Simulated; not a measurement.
**PdSb: how the axes shrink under pressure**

PdSb, P6_3/mmc, a = 4.088 Å, c = 5.571 Å. The structure is a COD entry; whether it is the stable form wasn't checked. The program: PBEsol, PAW, 420 eV, Γ-centred 12×12×8 mesh on 4 atoms, Gaussian smearing 0.10 eV; no spin polarisation. Cell and atoms are relaxed at each pressure, and no other structure is tried, so the rows at high pressure may lie past a change of phase. y = 100 ln(c/c0) with c0 = 5.5713 Å, so nearly a change in per cent. The pressures are the targets, met within 0.02 GPa.

```tsv
P (GPa)	y	100 ln(a/a0)
-2.0	?	?
0.0	0.00	0.00
2.0	-0.51	-0.53
5.0	-1.22	-1.25
10.0	-2.24	-2.32
20.0	-3.87	-4.09
40.0	-6.20	-6.80
```

**Question.** Fit y = c1 P + c2 P² to the other rows, give the linear compressibility along c, and predict the missing y.

**Answer.** Least squares on the rows shown. y = −0.2402 P + 0.002139 P². The linear compressibility along c is −c1/100 = 2.40 per TPa, against 2.47 along a from the same fit to the last column (its missing entry is 0.57): the crystal is about as stiff along both at low pressure. The runs next to zero pressure give 2.75 and 2.74, so a parabola over the whole range misstates the start. With a term in P³ added, the coefficient of P becomes -0.2634, 10 % more, which shows how far this figure hangs on the form. At P = -2.0 the fit asked for gives 0.49. The run gave 0.59, so the fit is 0.10 too low, within twice the rms miss on the fitted rows (0.06).

Cost: 7 runs of about 8 core-minutes in all, on Arm Neoverse V1 (shared hosts).